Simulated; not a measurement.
# Ba4CaTi5O15: a single-point run

The task is a single point on Ba4CaTi5O15 that gives the gradients at the nuclei.

Program: an electronic-structure code. Level of theory: DFT, PBE, plane-wave PAW, default files, scalar-relativistic. These are calculated values, not measurements.

## Step 1: Starting point

The structure is tetragonal, space group P4/mmm (No. 123). The conventional cell has a = 4.009 Å, b = 4.009 Å, c = 20.038 Å, α = 90.00°, β = 90.00°, γ = 90.00°. Ba (site symmetry 4mm) is surrounded by 12 O at 2.83 to 2.91 Å. Around Ba (site symmetry 4mm) lie 12 O at 2.83 to 2.84 Å. Ca (site symmetry 4/mmm) has 12 O at 2.74 to 2.83 Å as nearest neighbours. Ti (site symmetry 4mm) has 6 O at 1.92 to 2.05 Å as nearest neighbours. Around Ti (site symmetry 4mm) lie 6 O at 2.00 to 2.02 Å. Around Ti (site symmetry 4/mmm) lie 6 O at 2.00 to 2.01 Å. O (site symmetry 4/mmm) has 2 Ti at 1.92 Å as nearest neighbours. O (site symmetry 4mm) is surrounded by 2 Ti at 2.02 to 2.05 Å and 4 Ba at 2.83 Å. Only part of the 12 independent sites is listed.

As a file:

```cif
data_structure
_symmetry_space_group_name_H-M 'P 1'
_symmetry_Int_Tables_number 1
_cell_length_a 4.0090
_cell_length_b 4.0090
_cell_length_c 20.0382
_cell_angle_alpha 90.000
_cell_angle_beta 90.000
_cell_angle_gamma 90.000
_cell_volume 322.06
loop_
_atom_site_label
_atom_site_type_symbol
_atom_site_fract_x
_atom_site_fract_y
_atom_site_fract_z
_atom_site_occupancy
Ba1 Ba 0.00000 0.00000 0.19829 1
Ba2 Ba 0.00000 0.00000 0.39999 1
Ba3 Ba 0.00000 0.00000 0.60001 1
Ba4 Ba 0.00000 0.00000 0.80171 1
Ca1 Ca 0.00000 0.00000 0.00000 1
Ti1 Ti 0.50000 0.50000 0.09585 1
Ti2 Ti 0.50000 0.50000 0.29925 1
Ti3 Ti 0.50000 0.50000 0.50000 1
Ti4 Ti 0.50000 0.50000 0.70075 1
Ti5 Ti 0.50000 0.50000 0.90415 1
O1 O 0.50000 0.50000 0.00000 1
O2 O 0.50000 0.50000 0.19829 1
O3 O 0.50000 0.50000 0.39983 1
O4 O 0.50000 0.50000 0.60017 1
O5 O 0.50000 0.50000 0.80171 1
O6 O 0.50000 0.00000 0.09326 1
O7 O 0.50000 0.00000 0.29969 1
O8 O 0.50000 0.00000 0.50000 1
O9 O 0.50000 0.00000 0.70031 1
O10 O 0.50000 0.00000 0.90674 1
O11 O 0.00000 0.50000 0.09326 1
O12 O 0.00000 0.50000 0.29969 1
O13 O 0.00000 0.50000 0.50000 1
O14 O 0.00000 0.50000 0.70031 1
O15 O 0.00000 0.50000 0.90674 1
```

## Step 2: Running it

input.yaml reads:

```yaml
crystal:
  lattice:
    - [4.009037, 0.0, 0.0]
    - [0.0, 4.009037, 0.0]
    - [0.0, 0.0, 20.038209]
  atoms:
    - { symbol: Ba, position: [0.0, 0.0, 0.198295] }
    - { symbol: Ba, position: [0.0, 0.0, 0.399988] }
    - { symbol: Ba, position: [0.0, 0.0, 0.600012] }
    - { symbol: Ba, position: [0.0, 0.0, 0.801705] }
    - { symbol: Ca, position: [0.0, 0.0, 0.0] }
    - { symbol: Ti, position: [0.5, 0.5, 0.095848] }
    - { symbol: Ti, position: [0.5, 0.5, 0.299251] }
    - { symbol: Ti, position: [0.5, 0.5, 0.5] }
    - { symbol: Ti, position: [0.5, 0.5, 0.700749] }
    - { symbol: Ti, position: [0.5, 0.5, 0.904152] }
    - { symbol: O, position: [0.5, 0.5, 0.0] }
    - { symbol: O, position: [0.5, 0.5, 0.198292] }
    - { symbol: O, position: [0.5, 0.5, 0.399833] }
    - { symbol: O, position: [0.5, 0.5, 0.600167] }
    - { symbol: O, position: [0.5, 0.5, 0.801708] }
    - { symbol: O, position: [0.5, 0.0, 0.093262] }
    - { symbol: O, position: [0.5, 0.0, 0.299693] }
    - { symbol: O, position: [0.5, 0.0, 0.5] }
    - { symbol: O, position: [0.5, 0.0, 0.700307] }
    - { symbol: O, position: [0.5, 0.0, 0.906738] }
    - { symbol: O, position: [0.0, 0.5, 0.093262] }
    - { symbol: O, position: [0.0, 0.5, 0.299693] }
    - { symbol: O, position: [0.0, 0.5, 0.5] }
    - { symbol: O, position: [0.0, 0.5, 0.700307] }
    - { symbol: O, position: [0.0, 0.5, 0.906738] }
kpoints:
  mp_grid: { grid: [5, 5, 1] }
scf:
  occupations: { method: fermi_dirac, width: 0.02 }
  max_iter: 60
hamiltonian:
  xc: pbe
  pseudopotentials: { kind: paw }
output:
  forces: true
  stress: true
  populations: true
  efg:
    quadrupole_moments_barn: { Ba: 0.236, Ca: -0.0408, Ti: 0.247, O: -0.02558 }
    contact_densities: true
magnetization:
  spin_polarized: true
  initial_magnetization: 15
```

The run is started by

```console
$ dft run input.yaml --threads 1 --pin off --max-ram 2560MiB --backend cpu --events-out ev --progress --plain --runs-dir out
```

Q: Will this input give a usable result? If not, why, and what should change?

This run ends as converged, with warnings (gradients without spin orbit, seeded moment not kept). Its log warns: «the starting moments were not kept: the SCF closed with an absolute magnetisation of 4.5e-6 μB, where they sum to 15 μB in size (25 sites) ...»

In the input, magnetization.spin_polarized is true; magnetization.initial_magnetization is 15. The risk: unrealistic starting moment. The run ends with a total moment of 0.00 μB. It still converged here, which does not make the setting sound.

The test: delete magnetization.spin_polarized and magnetization.initial_magnetization (the default then holds).

Cost: of two timed runs behind this (inputs of 25 atoms), the shorter took 22 s of wall time and the longer 70 s, on one thread of Intel Xeon Platinum 8375C (Ice Lake). The hosts were shared, and the program was a development build.
